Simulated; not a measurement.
MgRh₂O₄ — ¹⁷O NMR of the central transition

Cell: a computed structure from the Materials Project (it need not be an observed phase), taken as it stands.

Space group Fd-3m:1 (No. 227); a = 8.5558 Å.

```csv
site,Wyckoff,site symmetry,x,y,z
Mg,8a,-43m,0.7500,0.7500,0.2500
Rh,16d,.-3m,0.3750,0.3750,0.6250
O,32e,.3m,0.6150,0.8850,0.1150
```

One atom of each set is listed; the run and its k-mesh use a cell of 14 atoms with edges of 6.05, 6.05, 6.05 Å.

Method: Kohn–Sham DFT, PBE, plane waves and PAW, scalar-relativistic, 420 eV cutoff, Γ-centred 4×4×4 k-points, Fermi–Dirac smearing 0.02 eV.

¹⁷O has I = 5/2 and Q = -25.58 mb (Pyykkö 2018); at 11.7 T its Larmor frequency is ν₀ = 67.6 MHz. Only the quadrupole interaction is simulated: positions count from each site's isotropic chemical shift, and J coupling is left out, as are shift anisotropy and dipolar coupling, which fast spinning averages.

Question: What does the ¹⁷O spectrum (fast magic-angle spinning) show for each site?

Answer: 

| site | first shell | C_Q (MHz) | η | P_Q (MHz) | δ_QIS (ppm) | breadth (kHz) |
| --- | --- | --- | --- | --- | --- | --- |
| O | 1 Mg at 2.00 Å, 3 Rh at 2.06 Å | 1.18 | 0.00 | 1.18 | -1.84 | 0.267 |

δ_QIS = −(ν_Q²/30ν₀²)[I(I+1) − 3/4](1 + η²/3) × 10⁶ ppm with ν_Q = 3|C_Q|/[2I(2I−1)]; it falls as 1/B₀² in ppm, and the breadth as 1/B₀ in kHz.

An axis of threefold or higher order runs through O, so V_zz lies along it and η is zero.

Without spin–orbit coupling (the program notes it for Rh) the gradients can shift by some per cent, and by up to a factor of two, as the program warns.

Run time: the run behind this (14 atoms in its input) needed 5.5 s on one thread of Intel Xeon Platinum 8488C (Sapphire Rapids). The command was `dft run input.yaml --threads 1 --pin off --max-ram 2560MiB --backend cpu --events-out ev --progress --plain --runs-dir out`. The host was shared, so the time is rough. The program was a development build.
